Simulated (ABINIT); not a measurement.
Al2O3:

```
CELL_PARAMETERS angstrom
2.39880 1.38495 4.46271
-2.39880 1.38495 4.46271
0.00000 -2.76990 4.46271
ATOMIC_POSITIONS crystal
Al 0.69320 0.69320 0.69320
Al 0.30680 0.30680 0.30680
Al 0.50000 0.50000 0.50000
Al 0.00000 0.00000 0.00000
O 0.10797 0.39604 0.72036
O 0.27964 0.89203 0.60396
O 0.60396 0.27964 0.89203
O 0.39604 0.72036 0.10797
O 0.72036 0.10797 0.39604
O 0.89203 0.60396 0.27964
```

Measurements of this composition are mostly on another form, of space group No. 167.

```yaml
Program: ABINIT 10.8.3 (patched build)
Task: relaxation of cell and atoms
Functional: LDA
Potentials_or_basis: JTH PAW LDA v2.0
Cutoff: 626 eV
k_mesh: 4 × 4 × 4
Occupations: fermi-dirac, width 0.05 eV
Spin: no spin polarisation
```

At the start: pressure -4.2 GPa; volume 8.90 Å³/atom.

How do energy, volume and symmetry change on relaxing?

Over 7 steps the energy falls by 2.3 meV/atom and the volume is 8.73 Å³/atom (-1.9 %); space group R-3 (No. 148, to 0.05 Å).

The path:
```tsv
step	energy change (eV)	largest force (eV/Å)	pressure (GPa)	volume (Å³)
1	0.0000	0.0938	-4.25	88.96
2	-0.0198	0.0613	-1.15	87.81
3	-0.0217	0.0676	0.00	87.37
4	-0.0221	0.0517	0.09	87.31
5	-0.0225	0.0429	0.08	87.25
6	-0.0226	0.0393	0.02	87.26
7	-0.0227	0.0235	-0.07	87.27
```

Final structure:
```cif
data_structure
_symmetry_space_group_name_H-M 'P 1'
_symmetry_Int_Tables_number 1
_cell_length_a 5.2158
_cell_length_b 5.2158
_cell_length_c 5.2158
_cell_angle_alpha 54.419
_cell_angle_beta 54.419
_cell_angle_gamma 54.419
_cell_volume 87.27
loop_
_atom_site_label
_atom_site_type_symbol
_atom_site_fract_x
_atom_site_fract_y
_atom_site_fract_z
_atom_site_occupancy
Al1 Al 0.69351 0.69351 0.69351 1
Al2 Al 0.30649 0.30649 0.30649 1
Al3 Al 0.50000 0.50000 0.50000 1
Al4 Al 0.00000 0.00000 0.00000 1
O1 O 0.10885 0.39538 0.72072 1
O2 O 0.27928 0.89115 0.60462 1
O3 O 0.60462 0.27928 0.89115 1
O4 O 0.39538 0.72072 0.10885 1
O5 O 0.72072 0.10885 0.39538 1
O6 O 0.89115 0.60462 0.27928 1
```

A run of the LDA cell relaxation behind this (10 atoms in its input) took 17 min on one thread of Intel Xeon at 2.5 GHz (Skylake/Cascade Lake). Command: `abinit run.abi > log 2>&1`. The host was shared with other jobs.
